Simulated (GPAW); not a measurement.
Co3Sn2S2:

```
Sn Co S
1.0
     2.67869    1.54655    4.37580
    -2.67869    1.54655    4.37580
     0.00000   -3.09309    4.37580
Sn Co S
2 3 2
Direct
  0.00000 0.00000 0.00000
  0.50000 0.50000 0.50000
  0.00000 0.50000 0.00000
  0.50000 0.00000 0.00000
  0.00000 0.00000 0.50000
  0.71700 0.71700 0.71700
  0.28300 0.28300 0.28300
```

Base run:

- Program: GPAW 26.7.0
- Functional: LDA
- Potentials or basis: the program's PAW data sets (release 1.2.1) made for this functional
- Cutoff: 450 eV
- Basis: pw
- k mesh: 5 × 5 × 5
- Occupations: fermi-dirac, width 0.05 eV
- Spin: collinear spin, ferromagnetic start
- Starting moments: [0.0, 0.0, 3.0, 3.0, 3.0, 0.0, 0.0] μB

Its results: band gap on the k mesh none (metal or under the smearing width); pressure -13.1 GPa; net moment 0.76 μB per cell; site moments Sn -0.00; Co +0.26; S +0.01 μB; largest force 0.946 eV/Å.

Question: The run is repeated on the same cell with these changes: functional from LDA to PBEsol; potentials or basis from the program's PAW data sets (release 1.2.1) made for this functional to PAW data sets generated in the run's folder for this functional. What comes out?

Answer: Band gap on the k mesh none (metal or under the smearing width); pressure -9.1 GPa; net moment 0.94 μB per cell; site moments Sn -0.01, -0.00; Co +0.33; S +0.01 μB; largest force 0.604 eV/Å.

Caveats: the cutoff is short for stress and forces, so pressures can be off by a GPa or more.

Not every run made on this cell is shown here.

Wall time of the runs with 7 atoms in the input: LDA single point, 3.3 min; PBEsol single point, 3.7 min. They ran on one thread of Intel Xeon Platinum 8259CL (Skylake/Cascade Lake). The times give a sense of scale, and aren't a controlled comparison. The hosts were shared with other jobs, which can slow a run.
